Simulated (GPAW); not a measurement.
# CaF2 (Fluorite) (Fm-3m) in GPAW: equation of state with r2SCAN

Aim: the equation of state of CaF2 (Fluorite) with r2SCAN.

Program: GPAW 26.7.0. These are calculated values, not measurements. Logs are shortened: lines on timing, memory, paths and dates and some standing lists are left out, and cuts for length are marked. The log counts tension as positive stress, the text compression.

## 1. The structure

The structure is cubic, space group Fm-3m (No. 225). Conventional cell: a = 5.462 Å, b = 5.462 Å, c = 5.462 Å, α = 90.00°, β = 90.00°, γ = 90.00°. Ca (site symmetry m-3m) has 8 F at 2.37 Å as nearest neighbours. Around F (site symmetry -43m) lie 4 Ca at 2.37 Å.

## 2. Equation of state, r2SCAN

run.py

```python
from ase import Atoms
from ase.eos import EquationOfState
from ase.io import Trajectory
from ase.units import GPa
from ase.parallel import parprint
from gpaw import GPAW, PW

atoms = Atoms(['Ca', 'F', 'F'],
              cell=[[0.0, 2.731, 2.731],
                    [2.731, 0.0, 2.731],
                    [2.731, 2.731, 0.0]],
              scaled_positions=[[0.0, 0.0, 0.0],
                                [0.75, 0.75, 0.75],
                                [0.25, 0.25, 0.25]],
              pbc=True)

traj = Trajectory('eos.traj', 'w')
volumes, energies = [], []
for x in [0.94, 0.96, 0.98, 1.0, 1.02, 1.04, 1.06]:
    a = atoms.copy()
    a.set_cell(atoms.cell * x**(1 / 3), scale_atoms=True)
    calc = GPAW(mode=PW(800),
                xc='MGGA_X_R2SCAN+MGGA_C_R2SCAN',
                kpts={'size': (8, 8, 8), 'gamma': True},
                occupations={'name': 'fermi-dirac', 'width': 0.05},
                nbands=22,
                convergence={'density': 1e-05, 'energy': 1e-05},
                maxiter=150,
                txt=f'eos-{x:.2f}.txt')
    a.calc = calc
    energies.append(a.get_potential_energy(force_consistent=True))
    volumes.append(a.get_volume())
    p = -a.get_stress()[:3].mean() / GPa
    calc.write(f'eos-{x:.2f}.gpw')
    traj.write(a)
    parprint(f'{x:.2f} {volumes[-1]:10.4f} A^3 {energies[-1]:14.6f} eV {p:9.3f} GPa', flush=True)

v0, e0, B = EquationOfState(volumes, energies, eos='birchmurnaghan').fit()
parprint(f'V0 = {v0:.4f} A^3, E0 = {e0:.6f} eV, B0 = {B / GPa:.2f} GPa')
```

Potentials or basis: GPAW PAW data sets (gpaw-data 1.2.1), pw.

Command:

```bash
$ OMP_NUM_THREADS=1 mpirun -n 4 gpaw python run.py
```

Standard output:

```text
__  _  _
 | _ |_)|_||  |
 |__||  | ||/\| - 26.7.0

Input parameters:
  mode=PW(ecut=800.0),
  convergence={'density': 1e-05, 'energy': 1e-05},
  kpts=MonkhorstPack(size=(8, 8, 8), gamma=True),
  maxiter=150,
  nbands=22,
  occupations=Occupations(name='fermi-dirac', width=0.05),
  xc=XC(name='MGGA_X_R2SCAN+MGGA_C_R2SCAN')

Diagonalizing LCAO Hamiltonian
Converting LCAO to pw mode

                    F

           F

       Ca

Atoms  # Å, Bohr magnetons
|   | symbol |        x |        y |        z |    initial magnetic moments |
|---|--------|----------|----------|----------|-----------------------------|
| 0 |     Ca | 0.000000 | 0.000000 | 0.000000 | ( 0.0000,  0.0000,  0.0000) |
| 1 |      F | 4.012874 | 4.012874 | 4.012874 | ( 0.0000,  0.0000,  0.0000) |
| 2 |      F | 1.337625 | 1.337625 | 1.337625 | ( 0.0000,  0.0000,  0.0000) |

Unit cell  # Å
| periodic |        x |        y |        z |  lengths |    angles |
|----------|----------|----------|----------|----------|-----------|
|      yes | 0.000000 | 2.675250 | 2.675250 | 3.783374 | 60.000000 |
|      yes | 2.675250 | 0.000000 | 2.675250 | 3.783374 | 60.000000 |
|      yes | 2.675250 | 2.675250 | 0.000000 | 3.783374 | 60.000000 |

Number of symmetries: 48
Symmetry operations  # r_c * U_cc + t_c -> r_c
|    | kind |            matrix            |
|----|------|------------------------------|
|  0 |  σ   |  1, 0, 0,  1, 0,-1,  1,-1, 0 |
|  1 |  C2  |  1, 0, 0,  1,-1, 0,  1, 0,-1 |
|  2 |  E   |  1, 0, 0,  0, 1, 0,  0, 0, 1 |
|  3 |  σ   |  1, 0, 0,  0, 0, 1,  0, 1, 0 |
|  4 |  C4  |  1, 0,-1,  1, 0, 0,  1,-1, 0 |
|  5 |  S6  |  1, 0,-1,  1,-1, 0,  1, 0, 0 |
|  6 |  σ   |  1, 0,-1,  0, 1,-1,  0, 0,-1 |
|  7 |  C3  |  1, 0,-1,  0, 0,-1,  0, 1,-1 |
|  8 |  S6  |  1,-1, 0,  1, 0, 0,  1, 0,-1 |
|  9 |  C4  |  1,-1, 0,  1, 0,-1,  1, 0, 0 |
| 10 |  C3  |  1,-1, 0,  0,-1, 1,  0,-1, 0 |
| 11 |  σ   |  1,-1, 0,  0,-1, 0,  0,-1, 1 |
| 12 |  σ   |  0, 1, 0,  1, 0, 0,  0, 0, 1 |
| 13 |  C4  |  0, 1, 0,  0, 1,-1, -1, 1, 0 |
| 14 |  C3  |  0, 1, 0,  0, 0, 1,  1, 0, 0 |
| 15 |  S6  |  0, 1, 0, -1, 1, 0,  0, 1,-1 |
| 16 |  C2  |  0, 1,-1,  1, 0,-1,  0, 0,-1 |
| 17 |  σ   |  0, 1,-1,  0, 1, 0, -1, 1, 0 |
| 18 |  S4  |  0, 1,-1,  0, 0,-1,  1, 0,-1 |
| 19 |  C4  |  0, 1,-1, -1, 1, 0,  0, 1, 0 |
| 20 |  C3  |  0, 0, 1,  1, 0, 0,  0, 1, 0 |
| 21 |  σ   |  0, 0, 1,  0, 1, 0,  1, 0, 0 |
| 22 |  S6  |  0, 0, 1,  0,-1, 1, -1, 0, 1 |
| 23 |  C4  |  0, 0, 1, -1, 0, 1,  0,-1, 1 |
| 24 |  S4  |  0, 0,-1,  1, 0,-1,  0, 1,-1 |
| 25 |  C3  |  0, 0,-1,  0, 1,-1,  1, 0,-1 |
| 26 |  C2  |  0, 0,-1,  0,-1, 0, -1, 0, 0 |
| 27 |  S6  |  0, 0,-1, -1, 0, 0,  0,-1, 0 |
| 28 |  S4  |  0,-1, 1,  1,-1, 0,  0,-1, 0 |
| 29 |  C4  |  0,-1, 1,  0, 0, 1, -1, 0, 1 |
| 30 |  C2  |  0,-1, 1,  0,-1, 0,  1,-1, 0 |
| 31 |  σ   |  0,-1, 1, -1, 0, 1,  0, 0, 1 |
| 32 |  C3  |  0,-1, 0,  1,-1, 0,  0,-1, 1 |
| 33 |  S6  |  0,-1, 0,  0, 0,-1, -1, 0, 0 |
| 34 |  S4  |  0,-1, 0,  0,-1, 1,  1,-1, 0 |
| 35 |  C2  |  0,-1, 0, -1, 0, 0,  0, 0,-1 |
| 36 |  C2  | -1, 1, 0,  0, 1, 0,  0, 1,-1 |
| 37 |  S6  | -1, 1, 0,  0, 1,-1,  0, 1, 0 |
| 38 |  S4  | -1, 1, 0, -1, 0, 1, -1, 0, 0 |
| 39 |  C3  | -1, 1, 0, -1, 0, 0, -1, 0, 1 |
| 40 |  S6  | -1, 0, 1,  0, 0, 1,  0,-1, 1 |
| 41 |  C2  | -1, 0, 1,  0,-1, 1,  0, 0, 1 |
| 42 |  C3  | -1, 0, 1, -1, 1, 0, -1, 0, 0 |
| 43 |  S4  | -1, 0, 1, -1, 0, 0, -1, 1, 0 |
| 44 |  C2  | -1, 0, 0,  0, 0,-1,  0,-1, 0 |
| 45 |  i   | -1, 0, 0,  0,-1, 0,  0, 0,-1 |
| 46 |  σ   | -1, 0, 0, -1, 1, 0, -1, 0, 1 |
| 47 |  C2  | -1, 0, 0, -1, 0, 1, -1, 1, 0 |

BZ-sampling:
  Number of BZ points: 512
  Number of IBZ points: 29

  Monkhorst-Pack size: [8, 8, 8]
  Monkhorst-Pack shift: [0.0625, 0.0625, 0.0625]

K-points  # in reciprocal-cell coordinates
|     |                                coordinates |     weight |
|-----|--------------------------------------------|------------|
|   0 | (  0.00000000,   0.00000000,   0.00000000) | 0.00195312 |
|   1 | (  0.12500000,   0.12500000,   0.00000000) | 0.01171875 |
|   2 | (  0.12500000,   0.12500000,   0.12500000) | 0.01562500 |
|   3 | (  0.25000000,   0.12500000,   0.12500000) | 0.02343750 |
|   4 | (  0.25000000,   0.25000000,   0.00000000) | 0.01171875 |
|   5 | (  0.25000000,   0.25000000,   0.12500000) | 0.04687500 |
|   6 | (  0.25000000,   0.25000000,   0.25000000) | 0.01562500 |
|   7 | (  0.37500000,   0.25000000,  -0.37500000) | 0.04687500 |
|   8 | (  0.37500000,   0.25000000,   0.12500000) | 0.04687500 |
|   9 | (  0.37500000,   0.25000000,   0.25000000) | 0.04687500 |
| ... |                                            |            |
|  28 | (  0.50000000,   0.50000000,   0.50000000) | 0.00781250 |

Plane wave coefficients: 1996
Cutoff: 800.0 eV

Spin-components: 1 (collinear spins)
Bands:           22
Projectors:      15
Spin-degeneracy: 2
Datatype:        complex128

Parallelization:
  kpt:    4
  domain: 1
  band:   1

Density:
  Valence electrons: 24.0
  Components: 1
  Grid points: [25 25 25]
  Charge: 0.0  # |e|

Potential:
  Grid points: [25 25 25]

species:
  Ca:
    name:    Calcium
    Z:       20.0
    valence: 10
    core:    10
    charge:  0.0  # [|e|]
    compensation charges:
      type: gauss
      rc: 0.37  # [Å]
      lmax: 2
    cutoffs:
      filter: 2.10  # [Å]
      core: 1.17  # [Å]
    projectors
    | kind |    occ | energy [eV] | rcut [Å] |
    |------|--------|-------------|----------|
    |   3s |  2.000 |     -47.086 |    1.175 |
    |   4s |  2.000 |      -3.766 |    1.175 |
    |   3p |  6.000 |     -28.008 |    1.154 |
    |    p |        |      -0.797 |    1.154 |
    |    d |        |       0.000 |    0.937 |

    Using partial waves for Ca as LCAO basis

  F:
    name:    Fluorine
    Z:       9.0
    valence: 7
    core:    2
    charge:  0.0  # [|e|]
    compensation charges:
      type: gauss
      rc: 0.20  # [Å]
      lmax: 2
    cutoffs:
      filter: 1.14  # [Å]
      core: 0.74  # [Å]
    projectors
    | kind |    occ | energy [eV] | rcut [Å] |
    |------|--------|-------------|----------|
    |   2s |  2.000 |     -29.898 |    0.635 |
    |   2p |  5.000 |     -11.110 |    0.635 |
    |    s |        |      -2.687 |    0.635 |
    |    p |        |      16.102 |    0.635 |
    |    d |        |       0.000 |    0.635 |

    Using partial waves for F as LCAO basis

Reference energy: -23939.030803  # eV

eigensolver:
  PPCG
  Converge bands: occupied
  niter=2

density mixing:
  MSR1-Mixer
  Pratt-step length: 0.05
  Maximum mixing coefficient: 0.75
  Old densities: 10
  SVD Regularization: 0.005
  Good broyden scale: 1.0
  Trust region scale: 1.0
  Backstep threshold: 4.0
  History deletion threshold: 6.0
  Fourier metric: weight=20.0, sigma=0.015

occupation numbers:
  Fermi-Dirac:
    width: 0.0500  # eV

poisson solver:
  ecut: 6400.0  # eV

xc functional:
  name: MGGA_X_R2SCAN+MGGA_C_R2SCAN with 2 nearest neighbor stencil

convergence criteria:
- Maximum integral of absolute [dens]ity change: 1e-05 electrons / valence electron
- Maximum [total energy] change in last 3 cyles: 1e-05 eV / valence electron
- Maximum integral of absolute [eigenst]ate change: 4e-08 eV^2 / valence electron
maximum number of iterations: 150

SCF iterations
|iter     | |      energy | eigst |  dens |
|---------|-|-------------|-------|-------|
|iter:   1| |  -36.409601 | +0.41 |       |
|iter:   2| |  -26.270959 | -1.58 | -1.13 |
|iter:   3| |-22303380.912783 | +6.56 | -1.13 |
|iter:   4| |   44.939763 | +2.54 | +2.34 |
|iter:   5| |  -25.427323 | +2.24 | -0.20 |
|iter:   6| |  -25.604189 | -0.13 | -1.38 |
|iter:   7| |  -25.646909 | -1.41 | -1.69 |
|iter:   8| |  -25.590072 | -1.86 | -1.78 |
|iter:   9| |  -25.593369 | -3.56 | -2.12 |
|iter:  10| |  -25.593365 | -3.35 | -2.61 |
|iter:  11| |  -25.593126 | -4.42 | -2.95 |
|iter:  12| |  -25.593107 | -5.18 | -3.39 |
|iter:  13| |  -25.593107c| -7.87c| -4.39 |
|iter:  14| |  -25.593107c| -7.58c| -4.91 |
|iter:  15| |  -25.593107c| -8.86c| -5.92c|

Converged in 15 steps
Energy contributions relative to reference atoms: (reference = -23939.030803)

Energy contributions:
  Kinetic:          22.891068
  Coulomb:         -19.255080
  Zero:             -0.618235
  External:          0.000000
  Xc:              -28.610860
  Entropy:          -0.000000
  Spinorbit:         0.000000
  ----------------------------
  Free energy:     -25.593107
  Extrapolated:    -25.593107

dipole moment: (-17.656977, -17.656977, -17.656977)  # |e|*Ang

Fermi level: 8.114
Eigenvalues  # (at kpt = [0.000, 0.000, 0.000])
| band index |      eig [eV] | occ [0-2] |
|------------|---------------|-----------|
|          0 |       -36.117 |     2.000 |
|        ... |               |           |
|          4 |       -16.197 |     2.000 |
|          5 |       -16.197 |     2.000 |
|          6 |        -1.435 |     2.000 |
|          7 |        -1.435 |     2.000 |
|          8 |        -1.435 |     2.000 |
|          9 |         0.578 |     2.000 |
|         10 |         0.578 |     2.000 |
|         11 |         0.578 |     2.000 |
|         12 |         9.175 |     0.000 |
|         13 |        11.046 |     0.000 |
|         14 |        11.046 |     0.000 |
|         15 |        13.435 |     0.000 |
|         16 |        13.435 |     0.000 |
|         17 |        13.435 |     0.000 |
|         18 |        19.222 |     0.000 |
|         19 |        19.222 |     0.000 |
|        ... |               |           |
|         21 |        25.351 |     0.000 |

Gap: 8.324 eV
Transition (v -> c):
  (s=0, k=24, n=11, [0.50, 0.50, 0.00]) -> (s=0, k=0, n=12, [0.00, 0.00, 0.00])
Direct/indirect transitions are different
Direct gap: 8.597 eV
Transition at: (s=0, k=0, n=11, [0.00, 0.00, 0.00])

Stress tensor  # eV/Ang^3
|         x |         y |         z |
|-----------|-----------|-----------|
| -0.022848 |  0.000000 |  0.000000 |
|  0.000000 | -0.022848 |  0.000000 |
|  0.000000 |  0.000000 | -0.022848 |

# Writing to eos-0.94.gpw (mode='')
```

It took 5.8 min on 4 MPI ranks of Intel Xeon Platinum 8488C (Sapphire Rapids), shared host; peak memory 0.51 GiB.

Results:

```yaml
Equilibrium_volume: "13.49 Å³/atom (rough: see the caveat)"
Bulk_modulus: 88 GPa (rough)
```

Energy against volume, from the lowest point:
```csv
volume (Å³/atom),energy (meV/atom)
12.764,12.03
13.036,4.40
13.308,0.69
13.579,0.00
13.851,2.37
14.122,7.25
14.394,14.46
```

Caveat: the PAW data sets were made with another functional, which shifts forces and pressure a little.
